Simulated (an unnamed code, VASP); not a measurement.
# Two plane-wave programs on TiAl3

```
Ti Al
1.0
    -3.97973    3.97973    0.00000
     0.00000    3.97973   -3.97973
    -3.97973    0.00000   -3.97973
Ti Al
2 6
Direct
  0.50000 0.50000 0.50000
  0.00000 0.00000 0.00000
  0.50000 0.00000 0.00000
  0.00000 0.50000 0.50000
  0.50000 0.50000 0.00000
  0.00000 0.00000 0.50000
  0.50000 0.00000 0.50000
  0.00000 0.50000 0.00000
```

Alike in both runs: task single point; functional PBE; k mesh 6 × 6 × 6; occupations gaussian, width 0.1 eV; no spin polarisation.

|  | VASP | unnamed code |
| --- | --- | --- |
| version | VASP 6.6.1 | unnamed code |
| potentials or method | VASP PAW PBE potentials, release 64 (Ti_sv, Al) | scalar-relativistic, plane waves, PAW |
| plane-wave cutoff (eV) | 520 | 420 |
| valence electrons in the cell | 42 | 42 |

|  | VASP | unnamed code | unnamed code less VASP |
| --- | --- | --- | --- |
| gap on the k mesh at the Fermi level (eV) | none | none | - |
| pressure (GPa) | 0.0 | 0.0 | +0.02 |

A gap of «none» marks a metal or a gap that the smearing closes.

Cost of the runs:

|  | VASP | unnamed code |
| --- | --- | --- |
| wall time | not given | 4.1 s |
| run on | 1 core | 4 threads |
| processor | Intel Xeon 6975P-C (Granite Rapids) | AMD EPYC (Zen 3) |
| launch command | `mpirun -np 1 vasp_std > vasp.out` | `dft run input.yaml --threads 4 --pin off --max-ram 10240MiB --backend cpu --events-out ev --progress --plain --runs-dir out` |

Each run was timed once on a host shared with other jobs, which can slow it. A run may also have computed things that aren't shown. The unnamed code was a development build. These times show the scale of the cost.
